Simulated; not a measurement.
Input and command of a calculation (plane waves; scalar-relativistic PAW potentials unless the input names others):

```yaml
crystal:
  lattice:
    - [0.0, 2.7009711377, 2.7009711377]
    - [2.7009711377, 0.0, 2.7009711377]
    - [2.7009711377, 2.7009711377, 0.0]
  atoms:
    - { symbol: Si, position: [0.75, 0.75, 0.75] }
    - { symbol: Si, position: [0.5, 0.5, 0.5] }
basis:
  ecutwfc: 420
kpoints:
  mp_grid: { grid: [8, 8, 8] }
hamiltonian:
  xc: lda
  hubbard: { sites: [{ species: Si, l: f, u_eff: 30.0 }] }
scf:
  occupations: { method: gaussian, width: 0.02 }
  max_iter: 50
output:
  forces: true
  eigenvalues: true
  stress: true
```

```bash
dft run input.yaml --threads 8 --pin off --max-ram 20480MiB --backend cpu --events-out ev --progress --plain --runs-dir out
```

Question: What is wrong with this input?

Answer: The program refuses it, because of a U on a shell that isn't there (hamiltonian.hubbard: not typed → {"sites": [{"species": "Si", "l": "f", "u_eff": 30.0}]}). Without that key it is accepted.

Abridged log:
```
Error: inconsistent input (hamiltonian.hubbard.sites[].l, hamiltonian.hubbard.sites[].shell): the file of Si doesn't list 4f, and it can't be added: PBE doesn't bind the shell 4f of the free atom, whose level lies at +1.08 eV. Type an atom or ion with it (hamiltonian.pseudopotentials.projection_atoms), take another file or name another shell
```